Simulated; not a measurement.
What moves the field gradients of Si₃N₄?

Cell of run 1: an entry of the Crystallography Open Database (COD), taken as it stands.

Space group P31c (No. 159); a = 7.7853, c = 5.6431 Å, γ = 120.00°.

```
site  Wyckoff  site symmetry       x       y       z
 Si1       6c              1  0.0806  0.5005  0.6775
 Si7       6c              1  0.2386  0.1547  0.4642
 N13       2a            3..  0.0000  0.0000  0.5000
 N15       2b            3..  0.3333  0.6667  0.6331
 N17       6c              1  0.6531  0.6110  0.4570
 N23       6c              1  0.3184  0.3088  0.7275
```

One atom of each set is listed.

Relaxed positions (PBE, cell held):

Si1 (0.0824, 0.5120, 0.6830)
Si7 (0.2535, 0.1675, 0.4755)
N13 (0.0000, 0.0000, 0.4764)
N15 (0.3333, 0.6667, 0.6260)
N17 (0.6557, 0.6101, 0.4559)
N23 (0.3154, 0.3187, 0.7221)

All runs are DFT with the program (plane waves and PAW, scalar-relativistic unless spin–orbit coupling is named, Γ-centred meshes, Fermi–Dirac smearing where given) in this cell.

Run 1: PBE, atoms as given; 420 eV, 4×4×5 k-points, smearing 0.02 eV.
Run 2: PBE, atoms relaxed; 420 eV, 4×4×5 k-points, smearing 0.02 eV.
Run 3: r2SCAN, at the relaxed atoms; 500 eV, 4×4×5 k-points, smearing 0.02 eV.

| run | Si1 V_zz (η) | Si7 V_zz (η) | N13 V_zz (η) | N15 V_zz (η) | N23 V_zz (η) |
| --- | --- | --- | --- | --- | --- |
| 1 | 4.94 (0.74) | -2.77 (0.59) | -3.63 (0.00) | -4.79 (0.00) | -4.39 (0.30) |
| 2 | -1.55 (0.97) | 0.87 (0.72) | -5.58 (0.00) | -3.88 (0.00) | -4.48 (0.11) |
| 3 | ? | ? | ? | ? | ? |

V_zz in 10²¹ V/m²; 5 of the 6 sets of like atoms are followed.

Task: Estimate the row of run 3.

Result: Si1: -1.57 (0.97); Si7: 0.88 (0.76); N13: -5.69 (0.00); N15: -3.82 (0.00); N23: -4.52 (0.11). It lies nearest to run 2, from whose tensors on these sites it differs by 0.11 at most (largest principal value of the difference, on N13). Taken one at a time, the positions of the atoms (as given or relaxed) move the tensors on these sites by up to 3.48 (largest principal value of the change, on Si1), the functional (r2SCAN with its higher cutoff) by 0.11 (N13). On some sites the largest principal value moves to another axis from run to run, and the sign of V_zz can flip with it. On N23 V_xx and V_yy change places between runs (or their axes turn by over 50°), so η hides a larger change.

The database positions were far from equilibrium, so the relaxed structure may not be the compound's real one. In run 1 the atoms aren't at the calculated equilibrium (largest force 5.6 eV/Å). Run 1: The database positions are far from the calculated equilibrium, so these values describe the entry as written and may be far from the real compound's.

Cost: 3 timed runs behind this (inputs of 28 atoms) took 65 s to 3.8 min of wall time each, on one thread of Arm Neoverse V1. Launch command: `dft run input.yaml --threads 1 --pin off --max-ram 2560MiB --backend cpu --events-out ev --progress --plain --runs-dir out`. The hosts were shared, so the times are rough. The program was a development build.
